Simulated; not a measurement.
Crystal: SiO2.

```xyz
9
Lattice="3.9756 2.2953 2.6165 -3.9756 2.2953 2.6165 0.0000 -4.5906 2.6165" Properties=species:S:1:pos:R:3 pbc="T T T"
Si   -0.8574   -1.4851    3.9248
Si   -0.8574    1.4851    3.9248
Si    1.7148    0.0000    3.9248
O    -1.3237    2.2953    2.6165
O     2.6496   -0.0013    2.6165
O    -1.3259   -2.2940    2.6165
O     0.7574    1.3118    3.9248
O     0.7574   -1.3118    3.9248
O    -1.5148    0.0000    3.9248
```

The cell comes from a database or a generator and needn't be the stable form of this composition.

Base run:

* Program: an electronic-structure code
* Functional: PBEsol
* Potentials or basis: built-in PAW
* Cutoff: 420 eV (not typed: the program's choice for these potentials)
* k mesh: 5 × 5 × 5
* Occupations: fermi-dirac, width 0.05 eV
* Spin: no spin polarisation

Its results: band gap on the k mesh 5.72 eV, indirect (least direct gap 5.74 eV); pressure 2.0 GPa; largest force 0.260 eV/Å.

Q: The run is repeated on the same cell with these changes: functional from PBEsol to PBE; cutoff from 420 eV (not typed: the program's choice for these potentials) to 800 eV. What comes out?

A: Band gap on the k mesh 5.71 eV, indirect (least direct gap 5.73 eV); pressure 4.1 GPa; largest force 0.420 eV/Å.

PBE binds less tightly than PBEsol, so the same cell stands under more pressure.

Caveats: the PAW data sets come from PBE, with cores solved anew for the run's functional, which leaves a small shift of forces and pressure (some runs); odd divisions of the mesh miss points on the zone boundary, where band edges often lie, so the gap on the mesh can be too wide (some runs).

Wall time of the runs with 9 atoms in the input: PBE single point, 5 s; PBEsol band structure, 22 s. They ran on 4 threads of Arm Neoverse V1. Launch command: `dft run input.yaml --threads 4 --pin off --max-ram 11264MiB --backend cpu --events-out ev --progress --plain --runs-dir out`. Each time covers all that its run computed. The hosts were shared, so the times are rough. The program was a development build.
